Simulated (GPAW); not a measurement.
Runs of GPAW 26.7.0 on Sn. The structure is cubic, space group Fd-3m (No. 227). Conventional cell: a = 6.467 Å, b = 6.467 Å, c = 6.467 Å, α = 90.00°, β = 90.00°, γ = 90.00°. Sn (site symmetry -43m) has 4 Sn at 2.80 Å as nearest neighbours. This isn't the form of Sn at room conditions, which is tetragonal (white tin).

```tsv
level	potentials or basis	eigensolver	gap on the mesh (eV)	pressure (GPa)	relaxed volume (Å³/atom)
SCAN	GPAW PAW data sets (gpaw-data 1.2.1), pw	-	none	0.1	34.96
LDA	the program's PAW data sets (release 1.2.1) made for this functional, pw	-	none	-0.1	(c)
PBEsol	PAW data sets generated in the run's folder for this functional, pw	-	none	0.0	(b)
TPSS	GPAW PAW data sets (gpaw-data 1.2.1), pw	davidson	none	0.0	35.91
BLYP	PAW data sets generated in the run's folder for this functional, pw	davidson	none	0.0	39.34
revPBE	the program's PAW data sets (release 1.2.1) made for this functional, pw	-	none	0.0	37.55
AM05	PAW data sets generated in the run's folder for this functional, pw	-	none	0.1	35.05
r2SCAN	GPAW PAW data sets (gpaw-data 1.2.1), pw	-	none	0.1	(a)
```

Alike in all rows: task relaxation of cell and atoms; no spin polarisation; cell relaxed; k mesh 6 × 6 × 6; cutoff (eV) 600; smearing fermi-dirac 0.05 eV.

Question: Estimate the missing entries.

Answer: (a) 35.25; (b) 34.78; (c) 33.79.

Caveats: the real-space grid changes only in steps as the cell moves; the PAW data sets were made with another functional, which shifts forces and pressure a little (some runs); the volume moved by over 15 % at a fixed basis, so the end points are rough (some runs).

A k mesh can miss the band edges, and the runs leave out spin-orbit coupling on Sn.

A gap of «none» marks a metal or a gap under the smearing width.

Runs at the PBE level aren't shown here.

Run times: 8 timed runs behind this (inputs of 2 atoms) took 15 s to 3.6 min of wall time each (median 40 s), on one thread of Intel Xeon 6975P-C (Granite Rapids). For example: LDA cell relaxation, 15 s; PBEsol cell relaxation, 28 s; revPBE cell relaxation, 37 s; BLYP cell relaxation, 43 s; SCAN cell relaxation, 2.7 min; TPSS cell relaxation, 3.6 min. This isn't a like-for-like benchmark. The hosts were shared, so the times are rough.
